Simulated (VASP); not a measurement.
The system is HBr.

```
H Br
1.0
     3.25392   -2.70443    0.00000
     3.25392    2.70443    0.00000
     0.00000    0.00000    5.45231
H Br
2 2
Direct
  0.94407 0.05593 0.68171
  0.05593 0.94407 0.18171
  0.75137 0.24863 0.49729
  0.24863 0.75137 0.99729
```

The cell comes from a database or a generator and needn't be the stable form of this composition.

| Property | Result |
| --- | --- |
| Program | VASP 6.6.1 |
| Task | relaxation of cell and atoms |
| Functional | PBE |
| Dispersion | D3(BJ) |
| Potentials or basis | VASP PAW PBE potentials, release 64 (H, Br) |
| Cutoff | 600 eV |
| k mesh | 6 × 6 × 4 |
| Occupations | gaussian, width 0.02 eV |
| Spin | no spin polarisation |

At the start: pressure 0.2 GPa; volume 23.99 Å³/atom.

Question: Where does the relaxation end?

Answer: Over 9 steps the energy falls by 3.5 meV/atom and the volume is 22.43 Å³/atom (-6.5 %); space group Cmc2_1 (No. 36, to 0.05 Å).

Step by step:
```
step  energy change (eV)  largest force (eV/Å)  pressure (GPa)  volume (Å³)
   1              0.0000                0.2950            0.16        95.96
   2              0.0017                0.3298           -0.94        96.29
   3             -0.0038                0.0464           -0.35        96.11
   4             -0.0055                0.0430           -0.32        95.50
   5             -0.0098                0.0355           -0.21        93.70
   6             -0.0139                0.0491            0.08        90.15
   7             -0.0139                0.0540            0.11        89.79
   8             -0.0105                0.2488           -0.47        89.37
   9             -0.0141                0.0020            0.01        89.71
```

Final structure:
```yaml
crystal:
  lattice:
    - [3.19755, -2.63276, 0.00000]
    - [3.19755, 2.63276, 0.00000]
    - [0.00000, 0.00000, 5.32839]
  atoms:
    - { symbol: H, position: [0.94858, 0.05142, 0.68763] }
    - { symbol: H, position: [0.05142, 0.94858, 0.18763] }
    - { symbol: Br, position: [0.75153, 0.24847, 0.49137] }
    - { symbol: Br, position: [0.24847, 0.75153, 0.99137] }
```

The PBE+D3(BJ) cell relaxation behind this (4 atoms in its input) took 2.4 min (wall time) on one MPI rank of Intel Xeon 6975P-C (Granite Rapids). The command was `mpirun -np 1 vasp_std > vasp.out`. The host was shared with other jobs, which can slow a run.
